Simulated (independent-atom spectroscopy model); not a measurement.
# LuBO₃: photoelectron survey

Material: LuBO₃, density 6.867 g/cm³ (from a cell in the Crystallography Open Database). Simulated without chemical shifts from Dirac-Slater cross sections, dipole angular factors and TPP-2M paths; analyser transmission is flat. The TPP-2M gap parameter is set to 0, which shortens the paths if the solid is an insulator. Listed are full shells bound by more than 14 eV, with kinetic energy above 150 eV and area above 1 % of the strongest (a doublet is listed only if both partners pass the cuts on binding and kinetic energy, and then whole if its stronger partner passes 1 %); Auger lines and the 2s levels of N, O and F are left out, and shallow levels are bands in real solids.

Conditions: photon energy 1486.7 eV, 54.7° between source and analyser.

```csv
binding energy (eV),assignment,relative intensity
26.7,Lu 5p3/2,8.4
33.6,Lu 5p1/2,3.9
57.3,Lu 5s,4.1
188.0,B 1s,5.7
196.3,Lu 4d5/2,100.0
206.1,Lu 4d3/2,69.0
359.2,Lu 4p3/2,51.1
412.4,Lu 4p1/2,21.0
506.8,Lu 4s,16.9
532.0,O 1s,82.3
```
